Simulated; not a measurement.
**Elastic constants of YSe at 10 GPa (stress–strain coefficients): input and output**

Theory: DFT PBEsol, scalar-relativistic, plane waves, PAW.

Launched with:
```bash
dft run input.yaml --threads 1 --pin off --max-ram 3072MiB --backend cpu --events-out ev --progress --plain --runs-dir out
```

Input (bare energies are in eV):
```yaml
crystal:
  lattice:
    - [0.0, 2.7585528626, 2.7585528626]
    - [2.7585528626, 0.0, 2.7585528626]
    - [2.7585528626, 2.7585528626, 0.0]
  atoms:
    - { symbol: "Y", position: [0.0, 0.0, 0.0] }
    - { symbol: Se, position: [0.5, 0.5, 0.5] }
basis:
  ecutwfc: 420
kpoints:
  mp_grid: { grid: [14, 14, 14] }
hamiltonian:
  xc: pbesol
scf:
  occupations: { method: fermi_dirac, width: 0.15 }
output:
  forces: true
  stress: true
  eigenvalues: true
elastic:
  mode: relaxed_ion
  amplitude: 0.005
```

From the output:
```
--- Elastic constants: 2 strain directions × 4 members + reference (group order 48) ---
  dense FFT box of the reference and of every strained cell: 27×27×27
  strains applied: 11, 23; error gains: componentwise 1.00 (the most a stress slope's error grows in a printed constant), spectral 1.73 (1 for all six strains in a standard setting)
  C = ∂σ_k/∂η_j (tension-positive GPa; Voigt order 11 22 33 23 13 12):
       326.317     28.587     28.587     -0.000     -0.000      0.000
        28.587    326.317     28.587      0.000     -0.000     -0.000
        28.587     28.587    326.317      0.000      0.000     -0.000
        -0.000      0.000      0.000     15.666      0.000     -0.000
         0.000     -0.000      0.000     -0.000     15.666     -0.000
         0.000     -0.000     -0.000     -0.000      0.000     15.666
  reference stress σ⁰ (GPa):    -10.005    -10.005    -10.005      0.000     -0.000     -0.000
  C* (energy form; C + prestress term) asymmetry max|C*_kj − C*_jk| = 1.421e-14 GPa — a small one proves nothing (zero by symmetry where the batch's group is 432, −43m or m−3m); a large one is finite-difference/SCF noise where every solve ...
  moduli (Voigt/Reuss/Hill, GPa): K = 127.83/127.83/127.83   G = 68.95/24.40/46.67   E = 124.82   ν = 0.337
  mechanically stable: yes (min eigenvalue of sym C = 15.67 GPa)
  strain η (Voigt 11):  stress-route row diagonal C_11 = 326.32 GPa, energy-path curvature d²(F+E_count+ΔE)/dδ²/Ω₀ = 326.23 GPa
    cells at ±δ against ±2δ: C11 326.45 and 326.86 GPa, apart by 0.12 % of the column's largest entry
         δ    σ_11 (GPa) F (eV) n_scf n_hpsi n_pw
    -1.000e-2     -13.4576       -9222.8863521      10   94999    853   relax 0 steps, max|allowed force component| 3.94e-31 eV/Å
    -5.000e-3     -11.6830       -9222.9028107       5   83675    869   relax 0 steps, max|allowed force component| 2.66e-30 eV/Å
     5.000e-3      -8.4185       -9222.9290668       5   85364    869   relax 0 steps, max|allowed force component| 9.86e-31 eV/Å
     1.000e-2      -6.9204       -9222.9391063       8   79231    869   relax 0 steps, max|allowed force component| 6.80e-30 eV/Å
  strain η (Voigt 23):  stress-route row diagonal C_44 = 15.67 GPa, energy-path curvature d²(F+E_count+ΔE)/dδ²/Ω₀ = 20.62 GPa
    cells at ±δ against ±2δ: C44 15.67 and 15.70 GPa, apart by 0.17 % of the column's largest entry
         δ    σ_23 (GPa) F (eV) n_scf n_hpsi n_pw
    -1.000e-2      -0.1570       -9222.9167374       9  163864    869   relax 0 steps, max|allowed force component| 1.01e-29 eV/Å
    -5.000e-3      -0.0784       -9222.9169400       5  142010    869   relax 0 steps, max|allowed force component| 1.58e-30 eV/Å
     5.000e-3       0.0784       -9222.9169400       5  139342    869   relax 0 steps, max|allowed force component| 2.33e-29 eV/Å
     1.000e-2       0.1570       -9222.9167374       7  132273    869   relax 0 steps, max|allowed force component| 7.89e-30 eV/Å
```

Time: 2 min on 1 thread of Arm Neoverse V1, on a shared host, peak memory 0.57 GiB.

In a metal, frequencies and elastic constants depend on the k mesh and the smearing, soft modes and shear constants most. Spin polarisation was left out, and a magnetic state may lie lower. Other phases may be more stable at this pressure.

The least eigenvalue is 15.7 GPa; in a metal on this mesh the verdict on stability isn't firm within about 20 GPa or a tenth of the bulk modulus.